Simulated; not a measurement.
# TiCo: the effect of functional

TiCo:

```
CELL_PARAMETERS angstrom
2.94575 0.00000 0.00000
0.00000 2.94575 0.00000
0.00000 0.00000 2.94575
ATOMIC_POSITIONS crystal
Co 0.50000 0.50000 0.50000
Ti 0.00000 0.00000 0.00000
```

The cell comes from a database or a generator and needn't be the stable form of this composition.

The cell isn't the ideal one: volume scaled by 0.96.

Alike in all runs:

| Quantity | Value |
| --- | --- |
| Program | unnamed code |
| Task | single point |
| Potentials or basis | all-electron LAPW, scalar-relativistic |
| Basis error allowed | 0.001 eV/atom |
| k mesh | 9 × 9 × 9 |
| Occupations | fermi-dirac, width 0.05 eV |
| Spin | collinear spin, ferromagnetic start |
| Starting moments | [2.0, 1.0] μB |

One run gave: pressure -1.4 GPa; moment 0.64 μB. Which functional did it use?
A. LDA
B. PBEsol
C. r2SCAN

B.

| functional | cutoff | pressure (GPa) | moment (μB) |
| --- | --- | --- | --- |
| LDA | 287 eV (chosen from the basis error) | -8.3 | 0.46 |
| PBEsol | 287 eV (chosen from the basis error) | -1.4 | 0.64 |
| r2SCAN | 288 eV (chosen from the basis error) | 7.8 | 0.86 |

Caveats: the starting moments weren't kept (some runs).

Wall times with 2 atoms in the input: LDA single point, 3.6 s; PBEsol single point, 4.3 s; r2SCAN single point, 11 s. They ran on 2 threads of AMD EPYC 9R45 (Zen 5). The times give a sense of scale, and aren't a controlled comparison. The hosts were shared, so the times are rough. The program was a development build.
